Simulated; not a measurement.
Na3PS4 (I-43m) from a database structure at its r2SCAN geometry, run in a PAW code at 3 levels of theory. No spin polarisation and no zero-point or thermal motion.

The r2SCAN input:
```yaml
crystal:
  lattice:
    - [-3.4861704941, 3.4861704941, 3.4861704941]
    - [3.4861704941, -3.4861704941, 3.4861704941]
    - [3.4861704941, 3.4861704941, -3.4861704941]
  atoms:
    - { symbol: Na, position: [0.0, 0.5, 0.5] }
    - { symbol: Na, position: [0.5, 0.5, 0.0] }
    - { symbol: Na, position: [0.5, 0.0, 0.5] }
    - { symbol: P, position: [0.0, 0.0, 0.0] }
    - { symbol: S, position: [0.3412418133, 0.0, 0.0] }
    - { symbol: S, position: [0.6587581867, 0.6587581867, 0.6587581867] }
    - { symbol: S, position: [0.0, 0.0, 0.3412418133] }
    - { symbol: S, position: [0.0, 0.3412418133, 0.0] }
kpoints:
  mp_grid: { grid: [6, 6, 6] }
  band_path:
    path:
      - [0.0, 0.0, 0.0]
      - [0.5, -0.5, 0.5]
      - [0.0, 0.0, 0.5]
      - [0.25, 0.25, 0.25]
    npoints: 1
hamiltonian:
  xc: r2scan
scf:
  occupations: { method: fixed }
  n_extra_bands: 6
output:
  forces: true
  stress: true
  eigenvalues: true
```

Main results, then, where recorded, the levels near the gap in eV from the Fermi energy (columns number the bands from 0), one row a point of the path (Γ, H, N, P):
```
Crystal: 8 atoms, lattice volume = 169.475 Å³
Symmetry: 24 space group operations
Space group: I-43m (ITA 217)
```
```
Basis set: ecut = 500 eV, 4213 PW (Γ)
k-points: 16 of 216 (time reversal used)
SCF 1 converged in 7 iterations: F = -8856.663989 eV  dr2 = 1.09e-8
Free energy (F): -8856.663989 eV
Fermi energy:    3.758476 eV
--- Forces (eV/Å), atoms counted from 1 ---
  atom   1  Na      0.00000      0.00000      0.00000
  atom   2  Na      0.00000      0.00000      0.00000
  atom   3  Na      0.00000      0.00000      0.00000
  atom   4  P       0.00000      0.00000      0.00000
  atom   5  S       0.00160    -0.00160    -0.00160
  atom   6  S       0.00160      0.00160      0.00160
  atom   7  S     -0.00160    -0.00160      0.00160
  atom   8  S     -0.00160      0.00160    -0.00160
--- Stress (GPa, compression-positive) ---
        0.012331       0.000000       0.000000
        0.000000       0.012331       0.000000
        0.000000       0.000000       0.012331
  P = ⅓ Tr σ = 0.0123 GPa (0.123 kbar)
```
```tsv
band_23	band_24	band_25	band_26	band_27	band_28	band_29	band_30
-1.579	-1.579	-0.924	-0.924	-0.924	3.635	5.267	5.267
-2.140	-2.140	0.000	0.000	0.000	2.688	4.765	4.765
-1.475	-1.469	-0.821	-0.708	-0.403	3.680	4.231	4.624
-1.666	-1.666	-0.784	-0.784	-0.784	3.551	4.147	4.147
```

With r2SCAN the gap is 2.69 eV and direct, at H.

Q: In the first input these blocks are replaced (the band path and keys that only write files left aside):
```yaml
kpoints:
  mp_grid: { grid: [4, 4, 4] }
hamiltonian:
  xc: hse06
```
What comes out?

A:
```
Basis set: ecut = 420 eV, 3319 PW (Γ)
k-points: 8 of 64 (time reversal used)
SCF 1 stopped early in 2 iterations: F = -8830.233601 eV  dr2 = 1.43e-4
Exchange kernel: α = 0.2500, screened, ω = 0.2079 Å⁻¹, Wigner–Seitz truncation, v(0) = 1046.7360 eV·Å³, q-mesh 4×4×4
SCF 2 stopped early in 7 iterations: F = -8833.668268 eV  dr2 = 3.47e-6
hybrid outer 1: dexx = +1.363e-2 eV, tail = 2.26e-5 eV
SCF 3 converged in 4 iterations: F = -8833.668039 eV  dr2 = 2.28e-9
hybrid outer 2: dexx = +4.569e-7 eV, tail = 1.04e-8 eV, Δε = 2.26e-3 eV, ΔF = 3.69e-3 eV/Å
Free energy (F): -8833.668039 eV
Fermi energy:    3.327949 eV
--- Forces (eV/Å), atoms counted from 1 ---
  atom   1  Na      0.00000      0.00000      0.00000
  atom   2  Na      0.00000      0.00000      0.00000
  atom   3  Na      0.00000      0.00000      0.00000
  atom   4  P       0.00000      0.00000      0.00000
  atom   5  S       0.08441    -0.08441    -0.08441
  atom   6  S       0.08441      0.08441      0.08441
  atom   7  S     -0.08441    -0.08441      0.08441
  atom   8  S     -0.08441      0.08441    -0.08441
--- Stress (GPa, compression-positive) ---
        0.076512       0.000000       0.000000
        0.000000       0.076512       0.000000
        0.000000       0.000000       0.076512
  P = ⅓ Tr σ = 0.0765 GPa (0.765 kbar)
```
```tsv
band_23	band_24	band_25	band_26	band_27	band_28	band_29	band_30
-1.672	-1.672	-0.928	-0.928	-0.928	4.121	6.099	6.099
-2.217	-2.217	0.000	0.000	0.000	3.386	5.446	5.446
-1.536	-1.508	-0.833	-0.748	-0.417	4.405	4.896	5.305
-1.713	-1.713	-0.827	-0.827	-0.827	4.296	4.796	4.796
```
With HSE06 the gap is 3.39 eV and direct, at H. The mean stress, +0.1 GPa, is small, and the program warns that its thresholds are loose for a hybrid's stress.

PBE0. Against the first input these blocks differ (the band path and keys that only write files left aside):
```yaml
kpoints:
  mp_grid: { grid: [4, 4, 4] }
hamiltonian:
  xc: pbe0
```

```
Basis set: ecut = 420 eV, 3319 PW (Γ)
k-points: 8 of 64 (time reversal used)
SCF 1 stopped early in 2 iterations: F = -8830.234209 eV  dr2 = 1.42e-4
SCF 2 stopped early in 7 iterations: F = -8835.086445 eV  dr2 = 2.37e-6
hybrid outer 1: dexx = +2.034e-2 eV, tail = 2.75e-5 eV
SCF 3 converged in 5 iterations: F = -8835.086272 eV  dr2 = 2.61e-9
hybrid outer 2: dexx = +1.133e-6 eV, tail = 1.41e-8 eV, Δε = 3.25e-3 eV, ΔF = 1.11e-4 eV/Å
Free energy (F): -8835.086272 eV
Fermi energy:    2.947415 eV
--- Forces (eV/Å), atoms counted from 1 ---
  atom   1  Na      0.00000      0.00000      0.00000
  atom   2  Na      0.00000      0.00000      0.00000
  atom   3  Na      0.00000      0.00000      0.00000
  atom   4  P       0.00000      0.00000      0.00000
  atom   5  S       0.09298    -0.09298    -0.09298
  atom   6  S       0.09298      0.09298      0.09298
  atom   7  S     -0.09298    -0.09298      0.09298
  atom   8  S     -0.09298      0.09298    -0.09298
--- Stress (GPa, compression-positive) ---
       -0.022641       0.000000       0.000000
        0.000000      -0.022641       0.000000
        0.000000       0.000000      -0.022641
  P = ⅓ Tr σ = -0.0226 GPa (-0.226 kbar)
```
```tsv
band_23	band_24	band_25	band_26	band_27	band_28	band_29	band_30
-1.704	-1.704	-0.928	-0.928	-0.928	4.815	6.849	6.849
-2.249	-2.249	0.000	0.000	0.000	4.115	6.181	6.181
-1.561	-1.524	-0.838	-0.761	-0.425	5.142	5.628	6.031
-1.732	-1.732	-0.843	-0.843	-0.843	5.029	5.521	5.521
```

The PBE0 gap is direct at H: 4.11 eV. The mean stress, 0.0 GPa, is small, and the program warns that its thresholds are loose for a hybrid's stress.

The hybrids run on coarser meshes, which limits their stresses and small splittings of levels.

Totals of different functionals can't be compared.

Wall times with 8 atoms in the input: r2SCAN single point, 4.9 s; PBE band structure, 5.1 s; PBE relaxation, 6.2 s; r2SCAN relaxation, 13 s; PBE0 single point, 40 s; HSE06 single point, 40 s. They ran on 4 threads of Arm Neoverse V2. Launch command: `dft run input.yaml --threads 4 --pin off --max-ram 5529MiB --backend cpu --events-out ev --progress --plain --runs-dir out`. The times give a sense of scale, and aren't a controlled comparison. The hosts were shared, so the times are rough. The program was a development build.
